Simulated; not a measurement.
YN: stiffness from a series of strains

```xyz
2
Lattice="0.0000 2.4385 2.4385 2.4385 0.0000 2.4385 2.4385 2.4385 0.0000" Properties=species:S:1:pos:R:3 pbc="T T T"
Y     0.0000    0.0000    0.0000
N     2.4385    2.4385    2.4385
```

Atom numbers follow the list: Y1, N2.

The conventional cell has a = 4.877 Å, b = 4.877 Å, c = 4.877 Å, α = 90.00°, β = 90.00°, γ = 90.00°. Y (atom 1) is surrounded by 6 N at 2.44 Å. Around N (atom 2) lie 6 Y at 2.44 Å.

The geometry is COD entry 9008768, unchecked; take it as a test cell.

The calculation used DFT, LDA, all-electron LAPW, scalar-relativistic.

Numerical set-up: a Γ-centred 11×11×11 k mesh, Fermi–Dirac smearing of 0.03 eV, basis error target 1 meV/atom, no spin polarisation.

The strain is applied along the Cartesian axes of the cell as listed (the other components stay zero). Fractional coordinates are held (clamped ions).

σ is the change of stress from the unstrained cell, whose pressure is -5.94 GPa (positive in compression); in σ tension is positive, so slopes are stress–strain coefficients at that pressure.

Only quantities that a quadratic follows smoothly over the whole series are listed; rougher ones are left out.

```csv
εzz,σzz (GPa),σxx (GPa)
-0.0200,-7.18,-1.61
-0.0100,-3.37,-0.79
0.0000,0.00,0.00
0.0200,5.56,1.48
```

(1) Fit the series and read off the stiffness at zero strain.

(2) One run, at εzz = 0.0100, is withheld. Predict its row.

Answers

(1) Least-squares fits y = p0 + p1 x + p2 x² to the rows give σzz (GPa): p1 = 318, p2 = -2000; σxx (GPa): p1 = 77.3, p2 = -160. So C11 = 318 GPa and C12 = 77 GPa, which gives B = (C11 + 2 C12)/3 = 157 GPa.

(2) The fits give 2.99, 0.76; the run gave 2.97, 0.76.

Time and hardware: 5 timed runs behind this (inputs of 2 atoms) needed 14 to 23 s of wall time each (median 23 s), on one thread of Arm Neoverse V1 or Arm Neoverse V2. Launch command: `dft run input.yaml --threads 1 --pin off --max-ram 3072MiB --backend cpu --events-out ev --progress --plain --runs-dir out`. The hosts were shared, so the times are rough. The program was a development build.
